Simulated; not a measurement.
# In2Pt: a trial structure relaxed, part 2 of 2

Aim: relax In2Pt from this start, structure reported for this formula (Fm-3m, No. 225), and see where it ends.

DFT PBE, scalar-relativistic, plane waves, PAW. Earlier steps stand in the parts before.

### 4 The relaxation

Input file input.yaml:

```yaml
crystal:
  lattice:
    - [0.0, 3.2414666676, 3.2414666676]
    - [3.2414666676, 0.0, 3.2414666676]
    - [3.2414666676, 3.2414666676, 0.0]
  atoms:
    - { symbol: In, position: [0.25, 0.25, 0.25] }
    - { symbol: In, position: [0.75, 0.75, 0.75] }
    - { symbol: Pt, position: [0.0, 0.0, 0.0] }
basis:
  ecutwfc: 420
kpoints:
  mp_grid: { grid: [12, 12, 12] }
hamiltonian:
  xc: pbe
scf:
  occupations: { method: gaussian, width: 0.1 }
output:
  forces: true
  stress: true
  eigenvalues: true
  write_density: true
  write_potential: true
  elf: true
  volumetric_format: npy
relax:
  adjacent_minimum: "off"
  f_tol: 0.01
  max_steps: 80
  cell: { stress_tol: 0.05 }
```

Run with:

```bash
$ dft run input.yaml --threads 1 --pin off --max-ram 2560MiB --backend cpu --events-out ev --progress --plain --runs-dir out
```

What it wrote:

```text
Warning: RAYON_NUM_THREADS=1 ignored (pool sized by the plan → 1); use --threads N
Engine: dft, x86_64-unknown-linux-gnu
Pseudopotentials: kind: paw
Pseudopotential: In, paw, valence charge 13, recommended cutoff 420 eV (normal), In.paw
Pseudopotential: Pt, paw, valence charge 18, recommended cutoff 420 eV (normal), Pt.paw
Functional definition: PBE
  parameter kappa = 0.804
  parameter beta = 0.06672455060314922
  exchange = pbe_x(kappa = kappa, mu = beta*pi^2/3)
  correlation = pbe_c(beta = beta)
Crystal: 3 atoms, lattice volume = 68.117 Å³
Basis set: ecut = 420 eV, 1363 PW (Γ), exchange–correlation on 64×64×64 points (8 copies of the dense FFT grid, shifted against one another)
Bands: 27, of which v1, the nominal top of the filled ones, is band 22 counted from 1 (21 counted from 0)
Symmetry: 48 space group operations
Space group: Fm-3m (ITA 225), of the structure as read, at distance tolerance 4.1e-5 Å
k-points: 72 of 1728
Non-local potential: In, projectors of the file, l = 0: 2, l = 1: 2, l = 2: 2, l = 3: 2
Non-local potential: Pt, projectors of the file, l = 0: 3, l = 1: 2, l = 2: 2, l = 3: 1
PAW form: soft (Blöchl's): semilocal exchange-correlation on the pseudo side does not see the compensation charge
PAW one-centre angular grid: In, 590 points (default); XC on 64 Gauss nodes
PAW one-centre angular grid: Pt, 590 points (default); XC on 64 Gauss nodes
Initial density: superposition of atomic densities (neutral atoms: chi_scale 0, normalization atom), corrected by the library's trained network
Initial wavefunctions: pseudopotential atomic-orbital guess
Functional: x = pbe(κ = 0.804, μ = 0.2195149727645171), c = pbe(β = 0.06672455060314922)
SCF iter   1: F=—  HF=-23720.126846 eV  |F-HF|=—  |Δ(HF+E_count)|=         —  Δρ=9.56e-4  dr2=4.53e-4  ethr=1.77e-3  ⟨swp⟩=6.0  Hψ=7977  notcnv=0
preconditioner: auto → LDOS  [metal: Δε(μ)=0.061 eV  Ē_g=13.809 eV  σ=0.100 eV  W_gap=0.32  n_scr=14 (ndim 8)  ℏωp=27.0 eV  f_vac=0.041  D(μ)=1.16/eV (n_scr^D=8)  β→1.0]
SCF iter   2: F=—  HF=-23720.127570 eV  |F-HF|=—  |Δ(HF+E_count)|=   7.24e-4  Δρ=3.69e-4  dr2=1.05e-4  ethr=1.03e-6  ⟨swp⟩=2.9  Hψ=4556  notcnv=0
SCF iter   3: F=—  HF=-23720.127558 eV  |F-HF|=—  |Δ(HF+E_count)|=   1.16e-5  Δρ=1.26e-4  dr2=1.26e-5  ethr=2.38e-7  ⟨swp⟩=2.0  Hψ=3381  notcnv=0
SCF iter   4: F=—  HF=-23720.127556 eV  |F-HF|=—  |Δ(HF+E_count)|=   2.38e-6  Δρ=2.02e-5  dr2=3.87e-7  ethr=2.87e-8  ⟨swp⟩=2.0  Hψ=2360  notcnv=0
iter 5 did not close the SCF: its close was put off for the readings that it lacked (scf_convergence_deferred on its scf_iter line)
SCF iter   5: F=-23720.127556 eV  HF=-23720.127556 eV  |F-HF|=8.37e-10  |Δ(HF+E_count)|=   1.44e-7  Δρ=4.12e-6  dr2=8.03e-9  ethr=8.80e-10  ⟨swp⟩=2.1  Hψ=2519  notcnv=0
SCF iter   6: F=-23720.127556 eV  HF=-23720.127556 eV  |F-HF|=8.59e-10  |Δ(HF+E_count)|=   2.99e-9  Δρ=9.66e-7  dr2=3.59e-10  ethr=1.82e-11  ⟨swp⟩=6.8  Hψ=11935  notcnv=0
SCF 1 converged in 6 iterations: F = -23720.127556 eV  dr2 = 3.59e-10
relax step   1: F+E_penalty+E_count = -23720.12755612 eV  Δ(F+E_penalty+E_count) = +0.000e0 eV  max|allowed force component| = 3.392e-17 eV/Å  Δτ_max = 0.0000 Å  P = -0.275 GPa  Ω = 68.117 Å³  (6 SCF iters, dr2 threshold 1.00e-7 eV, accepted)
Crystal: 3 atoms, lattice volume = 67.669 Å³
Initial density: handed on by an earlier stage of this run
Initial wavefunctions: those handed on with the density
iter 1 solved again at ethr=6.00e-7 eV; its pass at ethr=3.10e-3 eV (dr2=2.64e-4 eV) is discarded
SCF iter   1: F=—  HF=-23720.127722 eV  |F-HF|=—  |Δ(HF+E_count)|=         —  Δρ=5.52e-4  dr2=3.20e-4  ethr=6.00e-7  ⟨swp⟩=2.0  Hψ=9441  notcnv=0
preconditioner: auto → LDOS  [metal: Δε(μ)=0.056 eV  Ē_g=13.844 eV  σ=0.100 eV  W_gap=0.30  n_scr=14 (ndim 8)  ℏωp=27.1 eV  f_vac=0.039  D(μ)=1.13/eV (n_scr^D=8)  β→1.0]
SCF iter   2: F=—  HF=-23720.127700 eV  |F-HF|=—  |Δ(HF+E_count)|=   2.14e-5  Δρ=4.31e-4  dr2=1.57e-4  ethr=6.00e-7  ⟨swp⟩=2.0  Hψ=3435  notcnv=0
SCF iter   3: F=—  HF=-23720.127670 eV  |F-HF|=—  |Δ(HF+E_count)|=   3.02e-5  Δρ=5.07e-5  dr2=2.31e-6  ethr=3.57e-7  ⟨swp⟩=2.0  Hψ=2361  notcnv=0
SCF iter   4: F=-23720.127670 eV  HF=-23720.127670 eV  |F-HF|=2.90e-9  |Δ(HF+E_count)|=   1.17e-7  Δρ=9.05e-6  dr2=4.78e-8  ethr=4.28e-10  ⟨swp⟩=7.2  Hψ=12908  notcnv=0
SCF 2 converged in 4 iterations: F = -23720.127670 eV  dr2 = 4.78e-8
relax step   2: F+E_penalty+E_count = -23720.12767002 eV  Δ(F+E_penalty+E_count) = -1.139e-4 eV  max|allowed force component| = 8.327e-17 eV/Å  Δτ_max = 0.0000 Å  P = +0.326 GPa  Ω = 67.669 Å³  energy of the carried Pulay correction = +1.792e-4 eV  (4 SCF iters, dr2 threshold 1.88e-7 eV, rejected (line search))
Crystal: 3 atoms, lattice volume = 67.911 Å³
iter 1 solved again at ethr=1.56e-7 eV; its pass at ethr=3.10e-3 eV (dr2=6.87e-5 eV) is discarded
SCF iter   1: F=—  HF=-23720.127826 eV  |F-HF|=—  |Δ(HF+E_count)|=         —  Δρ=2.95e-4  dr2=9.19e-5  ethr=1.56e-7  ⟨swp⟩=2.0  Hψ=9258  notcnv=0
preconditioner: auto → LDOS  [metal: Δε(μ)=0.059 eV  Ē_g=13.824 eV  σ=0.100 eV  W_gap=0.31  n_scr=14 (ndim 8)  ℏωp=27.0 eV  f_vac=0.042  D(μ)=1.14/eV (n_scr^D=8)  β→1.0]
SCF iter   2: F=—  HF=-23720.127825 eV  |F-HF|=—  |Δ(HF+E_count)|=   8.80e-7  Δρ=2.29e-4  dr2=4.45e-5  ethr=1.56e-7  ⟨swp⟩=2.0  Hψ=3435  notcnv=0
SCF iter   3: F=—  HF=-23720.127815 eV  |F-HF|=—  |Δ(HF+E_count)|=   1.04e-5  Δρ=2.68e-5  dr2=6.57e-7  ethr=1.01e-7  ⟨swp⟩=2.0  Hψ=2361  notcnv=0
SCF iter   4: F=—  HF=-23720.127816 eV  |F-HF|=—  |Δ(HF+E_count)|=   1.55e-6  Δρ=4.70e-6  dr2=1.31e-8  ethr=1.49e-9  ⟨swp⟩=2.0  Hψ=2458  notcnv=0
SCF iter   5: F=—  HF=-23720.127816 eV  |F-HF|=—  |Δ(HF+E_count)|=   5.94e-9  Δρ=1.95e-6  dr2=1.88e-9  ethr=2.98e-11  ⟨swp⟩=2.0  Hψ=3232  notcnv=0
SCF iter   6: F=-23720.127816 eV  HF=-23720.127816 eV  |F-HF|=1.46e-11  |Δ(HF+E_count)|=  7.02e-10  Δρ=1.97e-7  dr2=1.41e-11  ethr=1.00e-12  ⟨swp⟩=4.8  Hψ=10014  notcnv=0
SCF 3 converged in 6 iterations: F = -23720.127816 eV  dr2 = 1.41e-11
relax step   3: F+E_penalty+E_count = -23720.12781641 eV  Δ(F+E_penalty+E_count) = -2.603e-4 eV  max|allowed force component| = 1.395e-16 eV/Å  Δτ_max = 0.0000 Å  P = -0.002 GPa  Ω = 67.911 Å³  energy of the carried Pulay correction = +8.210e-5 eV  (6 SCF iters, accepted)
Initial wavefunctions: pseudopotential atomic-orbital guess (no wavefunctions were taken with the density)
iter 1 solved again at ethr=8.78e-9 eV; its pass at ethr=3.10e-3 eV (dr2=3.86e-6 eV) is discarded
SCF iter   1: F=—  HF=-23720.127738 eV  |F-HF|=—  |Δ(HF+E_count)|=         —  Δρ=6.70e-6  dr2=5.61e-9  ethr=8.78e-9  ⟨swp⟩=4.0  Hψ=14038  notcnv=0
SCF iter   2: F=—  HF=-23720.127739 eV  |F-HF|=—  |Δ(HF+E_count)|=   9.29e-7  Δρ=2.42e-6  dr2=2.44e-9  ethr=1.27e-11  ⟨swp⟩=2.2  Hψ=3555  notcnv=0
SCF iter   3: F=—  HF=-23720.127739 eV  |F-HF|=—  |Δ(HF+E_count)|=   1.11e-9  Δρ=5.59e-7  dr2=1.46e-10  ethr=5.55e-12  ⟨swp⟩=2.0  Hψ=3135  notcnv=0
SCF iter   4: F=-23720.127739 eV  HF=-23720.127739 eV  |F-HF|=0.00e0  |Δ(HF+E_count)|=  6.18e-11  Δρ=6.57e-8  dr2=1.88e-12  ethr=1.00e-12  ⟨swp⟩=6.2  Hψ=9099  notcnv=0
SCF 4 converged in 4 iterations: F = -23720.127739 eV  dr2 = 1.88e-12
relax step   4: F+E_penalty+E_count = -23720.12773895 eV  Δ(F+E_penalty+E_count) = +7.745e-5 eV  max|allowed force component| = 1.264e-16 eV/Å  Δτ_max = 0.0000 Å  P = -0.002 GPa  Ω = 67.911 Å³  stress off target by 1.76e-3 GPa  SCF on the basis re-selected at this cell (its energy is not comparable with the rows above)  (4 SCF iters)
basis re-selected at this cell: Δ(F+E_penalty+E_count) = +7.745e-5 eV, ΔP = +0.001 GPa vs the last step (what re-selecting the basis moved, of the pressure what is left beyond the Pulay correction that the steps carried, after the strain that the cell walked since its last selection, with what the two solves' SCF thresholds leave and, on support functions, any second-order correction that the steps lacked; it is no measure of the basis error at this ecutwfc). This SCF's stress stands 1.76e-3 GPa from its target on what of the cell is left free (relax.cell.stress_tol is 5.00e-2 GPa) and its largest allowed force component is 1.26e-16 eV/Å (relax.f_tol is 1.00e-2 eV/Å): within both
SCF converged after 4 iterations
Free energy (F): -23720.127739 eV
Harris-Foulkes:  -23720.127739 eV  (|F-HF|=0.00e0)
Internal energy: -23720.122019 eV  (E = F + TS)
E sigma→0 (E₀):  -23720.124879 eV
Entropy (-TS):   -0.005720 eV (-1.907 meV/atom)
Fermi energy:    12.730836 eV
--- Per-component energies (eV) ---
  E_band       = -297.082329
  E_kinetic    = 1125.333639
  E_local      = -4449.819819  (includes V_loc(G=0)·N_el)
  E_nonlocal   = 933.760732
  E_hartree    = 1746.772170
  E_xc         = -693.047436
  E_vxc        = -502.411092  (∫ρ·V_xc dr)
  E_paw        = -17764.986226  (= ΣΔE_a)
  E_vpaw       = -897.490308  (= ΣTr[D̂ρ^β])
  E_aug_tail   = 0.000254  (compensation charges beyond the density's cutoff)
  E_ewald      = -4618.135333
  E_smearing   = -0.005720  (= −TS)
  E_closure    = 0.000000  (closes the sum)
  Σ components = -23720.127739   (vs F -23720.127739, Δ=0.00e0)
--- Forces (eV/Å), atoms counted from 1 ---
  atom   1  In     0.00000000     0.00000000     0.00000000
  atom   2  In    -0.00000000    -0.00000000    -0.00000000
  atom   3  Pt     0.00000000    -0.00000000     0.00000000
  max |Σ_I F_I| component: 1.85e-17 eV/Å
--- Stress (GPa, compression-positive) ---
       -0.001763       0.000000       0.000000
        0.000000      -0.001763       0.000000
        0.000000       0.000000      -0.001763
  P = ⅓ Tr σ = -0.0018 GPa (-0.018 kbar)
--- Band table (eV; the first three rows and the last of 72) ---
  k-point 0: bands = ["-85.4789", "-39.7222", "-39.7222", "-39.7222", "-1.9689", "-1.9689", "-1.8056", "-1.8056", "-1.8056", "-1.5251", "-1.5251", "-1.5251", "-1.3240", "-1.3240", "3.1522", "8.7176", "8.7176", "8.7176", "9.9948", "9.9948", "13.4454", "16.9550", "16.9550", "16.9550", "17.2959", "17.2959", "17.2959"]
  k-point 1: bands = ["-85.4789", "-39.7222", "-39.7222", "-39.7222", "-1.9582", "-1.9582", "-1.8057", "-1.8006", "-1.8006", "-1.5294", "-1.5294", "-1.5268", "-1.3358", "-1.3358", "3.2370", "8.6041", "8.7504", "8.7504", "9.9789", "9.9789", "13.4813", "15.6362", "16.4234", "16.4234", "17.6696", "17.7070", "17.7070"]
  k-point 2: bands = ["-85.4789", "-39.7223", "-39.7222", "-39.7222", "-1.9271", "-1.9271", "-1.8034", "-1.7859", "-1.7859", "-1.5421", "-1.5421", "-1.5347", "-1.3702", "-1.3702", "3.4888", "8.3104", "8.8389", "8.8389", "9.9423", "9.9423", "13.0970", "14.7550", "15.7661", "15.7661", "17.5509", "17.8253", "17.8253"]
  k-point 71: bands = ["-85.4789", "-39.7225", "-39.7225", "-39.7223", "-1.8219", "-1.8219", "-1.7974", "-1.7413", "-1.6485", "-1.6485", "-1.6038", "-1.5549", "-1.4949", "-1.4949", "7.0884", "7.0884", "8.1074", "8.7311", "9.8062", "10.0741", "10.3113", "10.3113", "11.7521", "17.2166", "17.2166", "18.7312", "19.2166"]
--- Relaxed structure (3 steps of the walk, 2 accepted, 1 SCFs on fresh bases) ---
  F+E_penalty+E_count = -23720.12773895 eV   max|allowed force component| = 1.264e-16 eV/Å   (the final SCF, on the basis selected at the relaxed cell)
  cell:  # Å, volume = 67.9114 Å³
    - [2.292917414803015e-34, 3.2382042654508436, 3.2382042654508436]
    - [3.2382042654508436, -2.8024546180925743e-34, 3.2382042654508436]
    - [3.2382042654508436, 3.2382042654508436, 1.528611609868677e-34]
  atoms:
    - { symbol: In, position: [0.25, 0.25, 0.25] }
    - { symbol: In, position: [0.7500000000000001, 0.7500000000000001, 0.7500000000000001] }
    - { symbol: Pt, position: [1.227505377988672e-35, -6.085951033725348e-36, -7.94268185757376e-36] }
```

Run time: 24 s. Hardware: 1 thread of Intel Xeon Platinum 8488C (Sapphire Rapids), shared host; peak memory 0.47 GiB.

Relaxation path:

```
step  E - E(step 1) (eV/cell)  largest force component (eV/Å)  pressure (GPa)  volume (Å³)
   1                   0.0000                          0.0000           -0.27        68.12
   2                  -0.0001                          0.0000            0.33        67.67
   3                  -0.0003                          0.0000            0.00        67.91
   4                  -0.0002                          0.0000            0.00        67.91
```

Step 1 is the start. Step 4 repeats the geometry before it on a plane-wave basis chosen anew for that cell, so its energy need not be comparable with the rows above. Step 2 was tried and not accepted.

Lengths and angles in the start's conventional setting:

|  | before | after | change |
| --- | --- | --- | --- |
| a (Å) | 6.483 | 6.476 | -0.1 % |
| b (Å) | 6.483 | 6.476 | -0.1 % |
| c (Å) | 6.483 | 6.476 | -0.1 % |
| volume (Å³/atom) | 22.71 | 22.64 | -0.3 % |
| shortest distance (Å) | 2.807 | 2.804 | -0.1 % |
| space group (0.01 Å) | Fm-3m | Fm-3m | same |

Forces and stress were held to the start's 48 operations: a distortion of lower symmetry was not tested.

The maps below are laid out on this run's own conventional cell (a, b, c = 6.476, 6.476, 6.476 Å).

Density in a lattice plane of the grid's cell (edges 6.48 and 6.48 Å, at 0.250 of the third edge), which holds In.

Values in e/Å³, 12 rows by 12 columns:
```
 0.13  0.15  0.26  0.39  0.26  0.15  0.13  0.15  0.26  0.39  0.26  0.15
 0.14  0.26  1.62  4.40  1.62  0.26  0.14  0.26  1.62  4.40  1.62  0.26
 0.15  0.39  4.40 12.27  4.40  0.39  0.15  0.39  4.40 12.27  4.40  0.39
 0.14  0.26  1.62  4.40  1.62  0.26  0.14  0.26  1.62  4.40  1.62  0.26
 0.13  0.15  0.26  0.39  0.26  0.15  0.13  0.15  0.26  0.39  0.26  0.15
 0.13  0.13  0.14  0.15  0.14  0.13  0.13  0.13  0.14  0.15  0.14  0.13
 0.13  0.15  0.26  0.39  0.26  0.15  0.13  0.15  0.26  0.39  0.26  0.15
 0.14  0.26  1.62  4.40  1.62  0.26  0.14  0.26  1.62  4.40  1.62  0.26
 0.15  0.39  4.40 12.27  4.40  0.39  0.15  0.39  4.40 12.27  4.40  0.39
 0.14  0.26  1.62  4.40  1.62  0.26  0.14  0.26  1.62  4.40  1.62  0.26
 0.13  0.15  0.26  0.39  0.26  0.15  0.13  0.15  0.26  0.39  0.26  0.15
 0.13  0.13  0.14  0.15  0.14  0.13  0.13  0.13  0.14  0.15  0.14  0.13
```
Columns run along the first of these edges and rows up along the second, over one cell in 12 and 12 even steps from the bottom left corner. Atoms in the plane (fractional): In at (0.25, 0.25), In at (0.75, 0.75), In at (0.25, 0.75), In at (0.75, 0.25).

ELF in the same plane.

Values, 12 rows by 12 columns:
```
0.28 0.28 0.22 0.23 0.22 0.28 0.28 0.28 0.22 0.22 0.22 0.28
0.29 0.22 0.23 0.10 0.23 0.22 0.29 0.22 0.23 0.10 0.23 0.22
0.28 0.22 0.10 0.00 0.10 0.23 0.28 0.23 0.10 0.00 0.10 0.22
0.29 0.22 0.23 0.10 0.23 0.22 0.29 0.22 0.23 0.10 0.23 0.22
0.28 0.28 0.22 0.22 0.22 0.28 0.28 0.28 0.22 0.23 0.22 0.28
0.27 0.28 0.29 0.28 0.29 0.28 0.27 0.28 0.29 0.28 0.29 0.28
0.28 0.28 0.22 0.22 0.22 0.28 0.28 0.28 0.22 0.23 0.22 0.28
0.29 0.22 0.23 0.10 0.23 0.22 0.29 0.22 0.23 0.10 0.23 0.22
0.28 0.23 0.10 0.00 0.10 0.22 0.28 0.22 0.10 0.00 0.10 0.23
0.29 0.22 0.23 0.10 0.23 0.22 0.29 0.22 0.23 0.10 0.23 0.22
0.28 0.28 0.22 0.23 0.22 0.28 0.28 0.28 0.22 0.22 0.22 0.28
0.27 0.28 0.29 0.28 0.29 0.28 0.27 0.28 0.29 0.28 0.29 0.28
```
Columns run along the first of these edges and rows up along the second, over one cell in 12 and 12 even steps from the bottom left corner. Atoms in the plane (fractional): In at (0.25, 0.25), In at (0.75, 0.75), In at (0.25, 0.75), In at (0.75, 0.25).

Both are smooth fields of the valence electrons: close to the nuclei they are not physical.

### 5 Variant: mp_grid.grid [18, 18, 18]

Input file input.yaml:

```yaml
crystal:
  lattice:
    - [0.0, 3.2382042655, 3.2382042655]
    - [3.2382042655, 0.0, 3.2382042655]
    - [3.2382042655, 3.2382042655, 0.0]
  atoms:
    - { symbol: In, position: [0.25, 0.25, 0.25] }
    - { symbol: In, position: [0.75, 0.75, 0.75] }
    - { symbol: Pt, position: [0.0, 0.0, 0.0] }
basis:
  ecutwfc: 420
kpoints:
  mp_grid: { grid: [18, 18, 18] }
hamiltonian:
  xc: pbe
scf:
  occupations: { method: gaussian, width: 0.1 }
output:
  forces: true
  eigenvalues: true
  stress: true
```

Run with:

```bash
$ dft run input.yaml --threads 1 --pin off --max-ram 2560MiB --backend cpu --events-out ev --progress --plain --runs-dir out
```

What it wrote, shortened:

```text
Warning: RAYON_NUM_THREADS=1 ignored (pool sized by the plan → 1); use --threads N
[...]
[... 4 set-up lines as earlier in the session ...]
[...]
Crystal: 3 atoms, lattice volume = 67.911 Å³
Basis set: ecut = 420 eV, 1363 PW (Γ), exchange–correlation on 64×64×64 points (8 copies of the dense FFT grid, shifted against one another)
Bands: 27, of which v1, the nominal top of the filled ones, is band 22 counted from 1 (21 counted from 0)
[... 2 set-up lines as earlier in the session ...]
k-points: 195 of 5832
[...]
SCF iter   1: F=—  HF=-23720.128688 eV  |F-HF|=—  |Δ(HF+E_count)|=         —  Δρ=9.99e-4  dr2=5.48e-4  ethr=1.77e-3  ⟨swp⟩=6.1  Hψ=21643  notcnv=0
[...]
SCF iter   6: F=-23720.129377 eV  HF=-23720.129377 eV  |F-HF|=5.20e-10  |Δ(HF+E_count)|=   2.95e-9  Δρ=1.15e-6  dr2=4.54e-10  ethr=2.30e-11  ⟨swp⟩=3.6  Hψ=20209  notcnv=0
[...]
SCF converged after 6 iterations
Free energy (F): -23720.129377 eV
[...]
E sigma→0 (E₀):  -23720.126015 eV
Entropy (-TS):   -0.006724 eV (-2.241 meV/atom)
Fermi energy:    12.717623 eV
[...]
--- Forces (eV/Å), atoms counted from 1 ---
  atom   1  In     0.00000000     0.00000000    -0.00000000
  atom   2  In     0.00000000     0.00000000    -0.00000000
  atom   3  Pt    -0.00000000     0.00000000     0.00000000
[...]
--- Stress (GPa, compression-positive) ---
        0.028072       0.000000       0.000000
        0.000000       0.028072      -0.000000
       -0.000000       0.000000       0.028072
  P = ⅓ Tr σ = 0.0281 GPa (0.281 kbar)
--- Band table (eV; the first three rows and the last of 195) ---
[... band rows left out ...]
[...]
```

It took 13 s on 1 thread of Intel Xeon Platinum 8488C (Sapphire Rapids), shared host; peak memory 0.58 GiB.

| run | ending | energy change | pressure (GPa) | gap (eV) | force (eV/Å) | cycles | time |
| --- | --- | --- | --- | --- | --- | --- | --- |
| step 4 | converged | 0 | 0.0 | 0.00 | 0.00 | - | 24 s |
| variant | converged | -0.5 meV/atom | 0.0 | 0.00 | 0.00 | 6 | 13 s |

Changing the k-point mesh moves the energy by -0.5 meV/atom. The energy is not variational in the mesh, so the sign tells nothing.

### 6 Results

The summary covers parts 1 to 2. Changes of volume or cell count from the first structure of part 1.

Formation energies count from the elements, computed with the same settings in runs not shown here.

```
                          quantity                                                                      value
               cell (conventional)  a = 6.476 Å, b = 6.476 Å, c = 6.476 Å, α = 90.00°, β = 90.00°, γ = 90.00°
                       space group                                                            Fm-3m (No. 225)
                            volume                                                              22.64 Å³/atom
                   gap on the mesh                                                               none (metal)
formation energy from the elements                                                             -0.472 eV/atom
```

What this shows: The space group stayed Fm-3m, and from the first guess the volume went from 21.48 to 22.64 Å³/atom. With -0.47 eV/atom it lies under the elements, which doesn't yet make it stable against other compounds of them. The runs treat Pt without spin-orbit coupling.
